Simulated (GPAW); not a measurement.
# Ni (Fm-3m) in GPAW: further runs

The runs below take Ni through relaxation of cell and atoms, with PBEsol+D3(BJ), PBEsol+D4.

Everything below comes from runs of GPAW 26.7.0. Logs are shortened: lines on timing, memory, paths and dates and some standing lists are left out, and cuts for length are marked. The log counts tension as positive stress, the text compression.

**1. The crystal as given**

Symmetry: Fm-3m, No. 225, cubic system. Conventional cell: a = 3.475 Å, b = 3.475 Å, c = 3.475 Å, α = 90.00°, β = 90.00°, γ = 90.00°. Ni (site symmetry m-3m) is surrounded by 12 Ni at 2.46 Å.

**2. Relaxation of cell and atoms, PBEsol+D3(BJ), collinear spin, ferromagnetic start, target pressure -1 GPa, at which the enthalpy is minimised**

File run.py:

```python
from ase.calculators.mixing import SumCalculator
from ase.filters import FrechetCellFilter
from ase.io import read, write
from ase.optimize import LBFGS
from ase.units import GPa
from dftd3.ase import DFTD3
from gpaw import GPAW, PW, setup_paths

setup_paths.insert(0, '.')

atoms = read('Ni.xyz')
atoms.set_initial_magnetic_moments([1.0])

calc = GPAW(mode=PW(600),
            xc='PBEsol',
            kpts={'size': (13, 13, 13), 'gamma': True},
            occupations={'name': 'fermi-dirac', 'width': 0.05},
            nbands=17,
            convergence={'density': 1e-05, 'forces': 0.0001},
            maxiter=150,
            txt='gpaw.txt')
atoms.calc = SumCalculator([calc, DFTD3(method='pbesol', damping='d3bj')])
opt = LBFGS(FrechetCellFilter(atoms, scalar_pressure=-1 * GPa), trajectory='relax.traj', logfile='-')
done = opt.run(fmax=0.02, steps=60)
calc.write('gs.gpw')
write('result.traj', atoms)
print('Converged:', done)
print('Cell:', atoms.cell.cellpar().round(4))
print('Volume:', round(atoms.get_volume(), 4))
print(atoms.get_scaled_positions().round(5))
```

File Ni.xyz:

```xyz
1
Lattice="0.0000000000 1.7375729330 1.7375729330 1.7375729330 0.0000000000 1.7375729330 1.7375729330 1.7375729330 0.0000000000" Properties=species:S:1:pos:R:3 pbc="T T T"
Ni     0.0000000000      0.0000000000      0.0000000000
```

Potentials or basis: PAW data sets generated in the run's folder for this functional, pw.

On the command line:

```sh
$ gpaw-setup -f PBEsol Ni
$ OMP_NUM_THREADS=1 python run.py
```

gpaw.txt:

```text
__  _  _
 | _ |_)|_||  |
 |__||  | ||/\| - 26.7.0

Input parameters:
  mode=PW(ecut=600.0),
  convergence={'density': 1e-05, 'forces': 0.0001},
  kpts=MonkhorstPack(size=(13, 13, 13), gamma=True),
  maxiter=150,
  nbands=17,
  occupations=Occupations(name='fermi-dirac', width=0.05),
  xc=XC(name='PBEsol')

Diagonalizing LCAO Hamiltonian
Converting LCAO to pw mode

       Ni

Atoms  # Å, Bohr magnetons
|   | symbol |        x |        y |        z |    initial magnetic moments |
|---|--------|----------|----------|----------|-----------------------------|
| 0 |     Ni | 0.000000 | 0.000000 | 0.000000 | ( 0.0000,  0.0000,  1.0000) |

Unit cell  # Å
| periodic |        x |        y |        z |  lengths |    angles |
|----------|----------|----------|----------|----------|-----------|
|      yes | 0.000000 | 1.737573 | 1.737573 | 2.457299 | 60.000000 |
|      yes | 1.737573 | 0.000000 | 1.737573 | 2.457299 | 60.000000 |
|      yes | 1.737573 | 1.737573 | 0.000000 | 2.457299 | 60.000000 |

Number of symmetries: 48
Symmetry operations  # r_c * U_cc + t_c -> r_c
|    | kind |            matrix            |
|----|------|------------------------------|
|  0 |  σ   |  1, 0, 0,  1, 0,-1,  1,-1, 0 |
|  1 |  C2  |  1, 0, 0,  1,-1, 0,  1, 0,-1 |
|  2 |  E   |  1, 0, 0,  0, 1, 0,  0, 0, 1 |
|  3 |  σ   |  1, 0, 0,  0, 0, 1,  0, 1, 0 |
|  4 |  C4  |  1, 0,-1,  1, 0, 0,  1,-1, 0 |
|  5 |  S6  |  1, 0,-1,  1,-1, 0,  1, 0, 0 |
|  6 |  σ   |  1, 0,-1,  0, 1,-1,  0, 0,-1 |
|  7 |  C3  |  1, 0,-1,  0, 0,-1,  0, 1,-1 |
|  8 |  S6  |  1,-1, 0,  1, 0, 0,  1, 0,-1 |
|  9 |  C4  |  1,-1, 0,  1, 0,-1,  1, 0, 0 |
| 10 |  C3  |  1,-1, 0,  0,-1, 1,  0,-1, 0 |
| 11 |  σ   |  1,-1, 0,  0,-1, 0,  0,-1, 1 |
| 12 |  σ   |  0, 1, 0,  1, 0, 0,  0, 0, 1 |
| 13 |  C4  |  0, 1, 0,  0, 1,-1, -1, 1, 0 |
| 14 |  C3  |  0, 1, 0,  0, 0, 1,  1, 0, 0 |
| 15 |  S6  |  0, 1, 0, -1, 1, 0,  0, 1,-1 |
| 16 |  C2  |  0, 1,-1,  1, 0,-1,  0, 0,-1 |
| 17 |  σ   |  0, 1,-1,  0, 1, 0, -1, 1, 0 |
| 18 |  S4  |  0, 1,-1,  0, 0,-1,  1, 0,-1 |
| 19 |  C4  |  0, 1,-1, -1, 1, 0,  0, 1, 0 |
| 20 |  C3  |  0, 0, 1,  1, 0, 0,  0, 1, 0 |
| 21 |  σ   |  0, 0, 1,  0, 1, 0,  1, 0, 0 |
[... 136 lines left out ...]
SCF iterations
|iter     | |      energy | eigst |  dens |force |  magmom |
|---------|-|-------------|-------|-------|------|---------|
|iter:   1| |   -7.817901 | -0.01 |       |      |  +1.0008|
|iter:   2| |   -7.829435 | -2.97 | -1.49 |      |  +0.9844|
|iter:   3| |   -7.943654 | -2.56 | -1.51 |      |  +0.7370|
|iter:   4| |   -7.952642 | -2.94 | -1.91 |      |  +0.5908|
|iter:   5| |   -7.950302 | -3.87 | -2.07 |      |  +0.6355|
|iter:   6| |   -7.950312c| -6.79 | -3.36 |      |  +0.6340|
|iter:   7| |   -7.950326c| -7.04 | -3.62 |      |  +0.6324|
|iter:   8| |   -7.950327c| -7.83c| -4.40 |      |  +0.6323|
|iter:   9| |   -7.950329c| -8.13c| -4.67 |      |  +0.6323|
|iter:  10| |   -7.950329c| -8.41c| -5.00 |      |  +0.6323|
|iter:  11| |   -7.950329c| -8.08c| -5.25c|      |  +0.6323|
|iter:  12| |   -7.950329c| -9.97c| -6.42c|-24.53c|  +0.6323|

Converged in 12 steps
Energy contributions relative to reference atoms: (reference = -41332.588830)

Energy contributions:
  Kinetic:           5.501895
  Coulomb:          -3.568976
  Zero:              0.072188
  External:          0.000000
  Xc:               -9.949232
  Entropy:          -0.012409
  Spinorbit:         0.000000
  ----------------------------
  Free energy:      -7.956533
  Extrapolated:     -7.950329

dipole moment: (-7.149331, -7.149331, -7.149331)  # |e|*Ang

Total magnetic moment: (0.000000, 0.000000, 0.632268)
[... 28 lines left out ...]
No gap
No difference between direct/indirect transitions

Stress tensor  # eV/Ang^3
|         x |         y |         z |
|-----------|-----------|-----------|
| -0.003949 |  0.000000 |  0.000000 |
|  0.000000 | -0.003949 | -0.000000 |
|  0.000000 | -0.000000 | -0.003949 |

Forces  # eV/Ang
|       x |       y |       z |
|---------|---------|---------|
| 0.00000 | 0.00000 | 0.00000 |  # Ni   0

Interpolating wave functions to new cell

       Ni

Atoms  # Å, Bohr magnetons
|   | symbol |         x |         y |         z |    initial magnetic moments |
|---|--------|-----------|-----------|-----------|-----------------------------|
| 0 |     Ni | -0.000000 | -0.000000 | -0.000000 | ( 0.0000,  0.0000,  0.6644) |

Unit cell  # Å
| periodic |         x |        y |        z |  lengths |    angles |
|----------|-----------|----------|----------|----------|-----------|
|      yes | -0.000000 | 1.729507 | 1.729507 | 2.445892 | 60.000000 |
|      yes |  1.729507 | 0.000000 | 1.729507 | 2.445892 | 60.000000 |
|      yes |  1.729507 | 1.729507 | 0.000000 | 2.445892 | 60.000000 |

Number of symmetries: 48
Symmetry operations  # r_c * U_cc + t_c -> r_c
|    | kind |            matrix            |
|----|------|------------------------------|
|  0 |  σ   |  1, 0, 0,  1, 0,-1,  1,-1, 0 |
|  1 |  C2  |  1, 0, 0,  1,-1, 0,  1, 0,-1 |
|  2 |  E   |  1, 0, 0,  0, 1, 0,  0, 0, 1 |
|  3 |  σ   |  1, 0, 0,  0, 0, 1,  0, 1, 0 |
|  4 |  C4  |  1, 0,-1,  1, 0, 0,  1,-1, 0 |
|  5 |  S6  |  1, 0,-1,  1,-1, 0,  1, 0, 0 |
|  6 |  σ   |  1, 0,-1,  0, 1,-1,  0, 0,-1 |
|  7 |  C3  |  1, 0,-1,  0, 0,-1,  0, 1,-1 |
|  8 |  S6  |  1,-1, 0,  1, 0, 0,  1, 0,-1 |
|  9 |  C4  |  1,-1, 0,  1, 0,-1,  1, 0, 0 |
| 10 |  C3  |  1,-1, 0,  0,-1, 1,  0,-1, 0 |
| 11 |  σ   |  1,-1, 0,  0,-1, 0,  0,-1, 1 |
| 12 |  σ   |  0, 1, 0,  1, 0, 0,  0, 0, 1 |
| 13 |  C4  |  0, 1, 0,  0, 1,-1, -1, 1, 0 |
| 14 |  C3  |  0, 1, 0,  0, 0, 1,  1, 0, 0 |
| 15 |  S6  |  0, 1, 0, -1, 1, 0,  0, 1,-1 |
| 16 |  C2  |  0, 1,-1,  1, 0,-1,  0, 0,-1 |
| 17 |  σ   |  0, 1,-1,  0, 1, 0, -1, 1, 0 |
| 18 |  S4  |  0, 1,-1,  0, 0,-1,  1, 0,-1 |
| 19 |  C4  |  0, 1,-1, -1, 1, 0,  0, 1, 0 |
| 20 |  C3  |  0, 0, 1,  1, 0, 0,  0, 1, 0 |
| 21 |  σ   |  0, 0, 1,  0, 1, 0,  1, 0, 0 |
[... 136 lines left out ...]
SCF iterations
|iter     | |      energy | eigst |  dens |force |  magmom |
|---------|-|-------------|-------|-------|------|---------|
|iter:   1| |   -7.951152 | -2.37 |       |      |  +0.6323|
|iter:   2| |   -7.950047 | -5.62 | -2.26 |      |  +0.6324|
|iter:   3| |   -7.948267c| -4.99 | -2.35 |      |  +0.6327|
|iter:   4| |   -7.948264c| -6.11 | -3.02 |      |  +0.6323|
|iter:   5| |   -7.948283c| -5.61 | -3.18 |      |  +0.6315|
|iter:   6| |   -7.948283c| -7.96c| -3.89 |      |  +0.6313|
|iter:   7| |   -7.948283c| -7.74c| -4.00 |      |  +0.6310|
|iter:   8| |   -7.948283c| -7.80c| -4.62 |      |  +0.6310|
|iter:   9| |   -7.948283c| -7.74c| -4.86 |      |  +0.6310|
|iter:  10| |   -7.948283c| -9.92c| -6.02c|      |  +0.6310|
|iter:  11| |   -7.948283c|-10.53c| -6.49c|-25.79c|  +0.6310|

Converged in 11 steps
Energy contributions relative to reference atoms: (reference = -41332.588830)

Energy contributions:
  Kinetic:           6.151586
  Coulomb:          -4.064281
  Zero:              0.069347
  External:          0.000000
  Xc:              -10.098854
  Entropy:          -0.012160
  Spinorbit:         0.000000
  ----------------------------
  Free energy:      -7.954362
  Extrapolated:     -7.948283

dipole moment: (-7.119304, -7.119304, -7.119304)  # |e|*Ang

Total magnetic moment: (0.000000, 0.000000, 0.631046)
[... 28 lines left out ...]
No gap
No difference between direct/indirect transitions

Stress tensor  # eV/Ang^3
|         x |         y |         z |
|-----------|-----------|-----------|
| -0.025388 | -0.000000 | -0.000000 |
| -0.000000 | -0.025388 |  0.000000 |
| -0.000000 |  0.000000 | -0.025388 |

Forces  # eV/Ang
|       x |       y |       z |
|---------|---------|---------|
| 0.00000 | 0.00000 | 0.00000 |  # Ni   0

Interpolating wave functions to new cell

       Ni

Atoms  # Å, Bohr magnetons
|   | symbol |        x |         y |         z |    initial magnetic moments |
|---|--------|----------|-----------|-----------|-----------------------------|
| 0 |     Ni | 0.000000 | -0.000000 | -0.000000 | ( 0.0000,  0.0000,  0.6621) |

Unit cell  # Å
| periodic |         x |         y |         z |  lengths |    angles |
|----------|-----------|-----------|-----------|----------|-----------|
|      yes | -0.000000 |  1.725280 |  1.725280 | 2.439914 | 60.000000 |
|      yes |  1.725280 | -0.000000 |  1.725280 | 2.439914 | 60.000000 |
|      yes |  1.725280 |  1.725280 | -0.000000 | 2.439914 | 60.000000 |

Number of symmetries: 48
Symmetry operations  # r_c * U_cc + t_c -> r_c
|    | kind |            matrix            |
|----|------|------------------------------|
|  0 |  σ   |  1, 0, 0,  1, 0,-1,  1,-1, 0 |
|  1 |  C2  |  1, 0, 0,  1,-1, 0,  1, 0,-1 |
|  2 |  E   |  1, 0, 0,  0, 1, 0,  0, 0, 1 |
|  3 |  σ   |  1, 0, 0,  0, 0, 1,  0, 1, 0 |
|  4 |  C4  |  1, 0,-1,  1, 0, 0,  1,-1, 0 |
|  5 |  S6  |  1, 0,-1,  1,-1, 0,  1, 0, 0 |
|  6 |  σ   |  1, 0,-1,  0, 1,-1,  0, 0,-1 |
|  7 |  C3  |  1, 0,-1,  0, 0,-1,  0, 1,-1 |
|  8 |  S6  |  1,-1, 0,  1, 0, 0,  1, 0,-1 |
|  9 |  C4  |  1,-1, 0,  1, 0,-1,  1, 0, 0 |
| 10 |  C3  |  1,-1, 0,  0,-1, 1,  0,-1, 0 |
| 11 |  σ   |  1,-1, 0,  0,-1, 0,  0,-1, 1 |
| 12 |  σ   |  0, 1, 0,  1, 0, 0,  0, 0, 1 |
| 13 |  C4  |  0, 1, 0,  0, 1,-1, -1, 1, 0 |
| 14 |  C3  |  0, 1, 0,  0, 0, 1,  1, 0, 0 |
| 15 |  S6  |  0, 1, 0, -1, 1, 0,  0, 1,-1 |
| 16 |  C2  |  0, 1,-1,  1, 0,-1,  0, 0,-1 |
| 17 |  σ   |  0, 1,-1,  0, 1, 0, -1, 1, 0 |
| 18 |  S4  |  0, 1,-1,  0, 0,-1,  1, 0,-1 |
| 19 |  C4  |  0, 1,-1, -1, 1, 0,  0, 1, 0 |
| 20 |  C3  |  0, 0, 1,  1, 0, 0,  0, 1, 0 |
| 21 |  σ   |  0, 0, 1,  0, 1, 0,  1, 0, 0 |
[... 136 lines left out ...]
SCF iterations
|iter     | |      energy | eigst |  dens |force |  magmom |
|---------|-|-------------|-------|-------|------|---------|
|iter:   1| |   -7.946752 | -2.92 |       |      |  +0.6310|
|iter:   2| |   -7.946448 | -6.19 | -2.54 |      |  +0.6311|
|iter:   3| |   -7.945951c| -5.56 | -2.64 |      |  +0.6313|
|iter:   4| |   -7.945950c| -6.67 | -3.30 |      |  +0.6311|
|iter:   5| |   -7.945955c| -6.17 | -3.46 |      |  +0.6306|
|iter:   6| |   -7.945955c| -7.98c| -4.18 |      |  +0.6305|
|iter:   7| |   -7.945955c| -8.31c| -4.28 |      |  +0.6304|
|iter:   8| |   -7.945955c| -8.40c| -4.91 |      |  +0.6304|
|iter:   9| |   -7.945955c| -7.93c| -5.14c|      |  +0.6304|
|iter:  10| |   -7.945955c|-10.20c| -6.30c|-25.30c|  +0.6304|

Converged in 10 steps
Energy contributions relative to reference atoms: (reference = -41332.588830)

Energy contributions:
  Kinetic:           6.507030
  Coulomb:          -4.335500
  Zero:              0.067794
  External:          0.000000
  Xc:              -10.179264
  Entropy:          -0.012029
  Spinorbit:         0.000000
  ----------------------------
  Free energy:      -7.951969
  Extrapolated:     -7.945955

dipole moment: (-7.103530, -7.103530, -7.103530)  # |e|*Ang

Total magnetic moment: (0.000000, 0.000000, 0.630389)
[... 28 lines left out ...]
No gap
No difference between direct/indirect transitions

Stress tensor  # eV/Ang^3
|         x |         y |         z |
|-----------|-----------|-----------|
| -0.037257 | -0.000000 |  0.000000 |
| -0.000000 | -0.037257 | -0.000000 |
|  0.000000 | -0.000000 | -0.037257 |

Forces  # eV/Ang
|       x |       y |        z |
|---------|---------|----------|
| 0.00000 | 0.00000 | -0.00000 |  # Ni   0

# Writing to gs.gpw (mode='')
```

Wall time 52 s (1 thread of Arm Neoverse V2, shared host); peak memory 0.17 GiB.

What came out:

| Item | Value |
| --- | --- |
| Free energy | -8.3937 eV |
| Relaxed volume | 10.27 Å³/atom |
| Relaxed cell | a = 2.440 Å, b = 2.440 Å, c = 2.440 Å, α = 60.00°, β = 60.00°, γ = 60.00° |
| Space group after relaxing (to 0.05 Å) | Fm-3m (No. 225) |
| Energy change on relaxing (the enthalpy is what falls) | -5.0 meV/atom |
| Ionic steps | 3 |
| Pressure after relaxing | -0.9 GPa |
| Band gap on the k mesh | none (metal or under the smearing width) |
| Net moment | 0.63 μB per cell |
| Site moments | Ni +0.66 μB |
| Dispersion energy per atom | -0.442 eV |

The path:
```csv
step,energy change (eV),largest force (eV/Å),pressure (GPa),volume (Å³)
1,0.0000,0.0000,-5.97,10.49
2,-0.0040,0.0000,-2.74,10.35
3,-0.0050,0.0000,-0.94,10.27
```

Final structure:
```
Ni
1.0
     0.00000    1.72528    1.72528
     1.72528    0.00000    1.72528
     1.72528    1.72528    0.00000
Ni
1
Direct
  0.00000 0.00000 0.00000
```

Caveat: each step starts from the last one's moments, so a moment once lost doesn't come back; the stock nickel data set gives pressures a few GPa off other programs; the real-space grid changes only in steps as the cell moves; pairwise dispersion overbinds metals, which lowers pressure and volume.

**3. Relaxation of cell and atoms, PBEsol+D4, collinear spin, ferromagnetic start**

run.py: that of step 2 with these lines changed.

```diff
@@ -3,5 +3,4 @@
 from ase.io import read, write
-from ase.optimize import LBFGS
-from ase.units import GPa
-from dftd3.ase import DFTD3
+from ase.optimize import BFGS
+from dftd4.ase import DFTD4
 from gpaw import GPAW, PW, setup_paths
@@ -21,5 +20,5 @@
             txt='gpaw.txt')
-atoms.calc = SumCalculator([calc, DFTD3(method='pbesol', damping='d3bj')])
-opt = LBFGS(FrechetCellFilter(atoms, scalar_pressure=-1 * GPa), trajectory='relax.traj', logfile='-')
-done = opt.run(fmax=0.02, steps=60)
+atoms.calc = SumCalculator([calc, DFTD4(method='pbesol')])
+opt = BFGS(FrechetCellFilter(atoms), trajectory='relax.traj', logfile='-')
+done = opt.run(fmax=0.05, steps=60)
 calc.write('gs.gpw')
```

Ni.xyz is that of step 2.

Potentials or basis: PAW data sets generated in the run's folder for this functional, pw.

On the command line:

```sh
$ gpaw-setup -f PBEsol Ni
$ OMP_NUM_THREADS=1 python run.py
```

gpaw.txt:

```text
__  _  _
 | _ |_)|_||  |
 |__||  | ||/\| - 26.7.0

Input parameters:
  mode=PW(ecut=600.0),
  convergence={'density': 1e-05, 'forces': 0.0001},
  kpts=MonkhorstPack(size=(13, 13, 13), gamma=True),
  maxiter=150,
  nbands=17,
  occupations=Occupations(name='fermi-dirac', width=0.05),
  xc=XC(name='PBEsol')

Diagonalizing LCAO Hamiltonian
Converting LCAO to pw mode

       Ni

Atoms  # Å, Bohr magnetons
|   | symbol |        x |        y |        z |    initial magnetic moments |
|---|--------|----------|----------|----------|-----------------------------|
| 0 |     Ni | 0.000000 | 0.000000 | 0.000000 | ( 0.0000,  0.0000,  1.0000) |

Unit cell  # Å
| periodic |        x |        y |        z |  lengths |    angles |
|----------|----------|----------|----------|----------|-----------|
|      yes | 0.000000 | 1.737573 | 1.737573 | 2.457299 | 60.000000 |
[... 522 lines left out ...]
|  7 |  C3  |  1, 0,-1,  0, 0,-1,  0, 1,-1 |
|  8 |  S6  |  1,-1, 0,  1, 0, 0,  1, 0,-1 |
[... 149 lines left out ...]
SCF iterations
|iter     | |      energy | eigst |  dens |force |  magmom |
|---------|-|-------------|-------|-------|------|---------|
|iter:   1| |   -7.948799 | -3.37 |       |      |  +0.6315|
|iter:   2| |   -7.948687 | -6.63 | -2.77 |      |  +0.6316|
|iter:   3| |   -7.948502c| -6.01 | -2.86 |      |  +0.6316|
|iter:   4| |   -7.948502c| -7.12 | -3.52 |      |  +0.6315|
|iter:   5| |   -7.948504c| -6.62 | -3.68 |      |  +0.6313|
|iter:   6| |   -7.948504c| -7.69c| -4.40 |      |  +0.6312|
|iter:   7| |   -7.948504c| -8.74c| -4.51 |      |  +0.6311|
|iter:   8| |   -7.948504c| -8.83c| -5.13c|      |  +0.6311|
|iter:   9| |   -7.948504c| -8.38c| -5.36c|-24.96c|  +0.6311|

Converged in 9 steps
Energy contributions relative to reference atoms: (reference = -41332.588830)

Energy contributions:
  Kinetic:           6.109338
  Coulomb:          -4.032039
  Zero:              0.069532
  External:          0.000000
  Xc:              -10.089248
  Entropy:          -0.012175
  Spinorbit:         0.000000
  ----------------------------
  Free energy:      -7.954592
  Extrapolated:     -7.948504
[... 35 lines left out ...]
Stress tensor  # eV/Ang^3
|         x |         y |         z |
|-----------|-----------|-----------|
| -0.023988 |  0.000000 | -0.000000 |
|  0.000000 | -0.023988 | -0.000000 |
| -0.000000 | -0.000000 | -0.023988 |

Forces  # eV/Ang
|       x |        y |       z |
|---------|----------|---------|
| 0.00000 | -0.00000 | 0.00000 |  # Ni   0

# Writing to gs.gpw (mode='')
```

stdout:

```text
Step          Energy          fmax
BFGS:    0       -8.221025        0.203147
BFGS:    1       -8.222256        0.067861
BFGS:    2       -8.222422        0.001256
Converged: True
Cell: [ 2.4466  2.4466  2.4466 60.     60.     60.    ]
Volume: 10.3557
[[0. 0. 0.]]
```

Wall time 54 s (1 thread of Arm Neoverse V2, shared host); peak memory 0.17 GiB.

What came out:

- Free energy: -8.2285 eV
- Relaxed volume: 10.36 Å³/atom
- Relaxed cell: a = 2.447 Å, b = 2.447 Å, c = 2.447 Å, α = 60.00°, β = 60.00°, γ = 60.00°
- Space group after relaxing (to 0.05 Å): Fm-3m (No. 225)
- Energy gained by relaxing: 1.4 meV/atom
- Ionic steps: 3
- Pressure after relaxing: 0.0 GPa
- Band gap on the k mesh: none (metal or under the smearing width)
- Net moment: 0.63 μB per cell
- Site moments: Ni +0.66 μB
- Dispersion energy per atom: -0.274 eV

The path:
| step | energy change (eV) | largest force (eV/Å) | pressure (GPa) | volume (Å³) |
| --- | --- | --- | --- | --- |
| 1 | 0.0000 | 0.0000 | -3.10 | 10.49 |
| 2 | -0.0012 | 0.0000 | -1.05 | 10.40 |
| 3 | -0.0014 | 0.0000 | 0.02 | 10.36 |

Final structure:
```
Ni
1.0
     0.00000    1.73002    1.73002
     1.73002    0.00000    1.73002
     1.73002    1.73002    0.00000
Ni
1
Direct
  0.00000 0.00000 0.00000
```

Levels at points of the mesh, in eV from the Fermi level:
Spin up:
| k point | band 4 | band 5 | band 6 | band 7 | band 8 | band 9 | band 10 | band 11 | band 12 | band 13 |
| --- | --- | --- | --- | --- | --- | --- | --- | --- | --- | --- |
| (0.00, 0.00, 0.00) | -9.60 | -2.63 | -2.63 | -2.63 | -1.34 | -1.34 | 24.04 | 28.03 | 28.03 | 28.03 |
Spin down:
| k point | band 4 | band 5 | band 6 | band 7 | band 8 | band 9 | band 10 | band 11 | band 12 | band 13 |
| --- | --- | --- | --- | --- | --- | --- | --- | --- | --- | --- |
| (0.00, 0.00, 0.00) | -9.61 | -1.89 | -1.89 | -1.89 | -0.72 | -0.72 | 23.91 | 28.03 | 28.03 | 28.03 |

Caveat: each step starts from the last one's moments, so a moment once lost doesn't come back; the stock nickel data set gives pressures a few GPa off other programs; the real-space grid changes only in steps as the cell moves; pairwise dispersion overbinds metals, which lowers pressure and volume.
